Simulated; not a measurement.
The system is InP.

```xyz
4
Lattice="4.1681 0.0000 0.0000 -2.0841 3.6097 0.0000 0.0000 0.0000 6.8400" Properties=species:S:1:pos:R:3 pbc="T T T"
In    0.0000    2.4065    0.0013
In    2.0841    1.2032    3.4213
P     0.0000    2.4065    2.5637
P     2.0841    1.2032    5.9837
```

Measurements of this composition are mostly on another form, of space group No. 216.

Base run:

- Program: an electronic-structure code
- Functional: r2SCAN
- Potentials or basis: all-electron LAPW, scalar-relativistic
- Cutoff: 220 eV (chosen from the basis error)
- Basis error allowed: 0.002 eV/atom
- k mesh: 7 × 7 × 4
- Occupations: fermi-dirac, width 0.05 eV
- Spin: no spin polarisation

Its results: band gap on the k mesh 1.11 eV, direct; pressure 0.1 GPa.

Problem. The run is repeated on the same cell with these changes: functional from r2SCAN to LDA. What comes out?

Solution. Band gap on the k mesh 0.42 eV, direct; pressure -2.6 GPa.

r2SCAN gives the wider gap, since meta-GGAs in the generalised Kohn-Sham scheme recover part of the derivative discontinuity.

Caveats: spin-orbit coupling is left out, which moves the levels of the heavy elements.

Wall times with 4 atoms in the input: LDA band structure, 22 s; r2SCAN band structure, 24 s. They ran on 2 threads of Arm Neoverse V2. Each time covers all that its run computed. The hosts were shared, and the program was a development build.
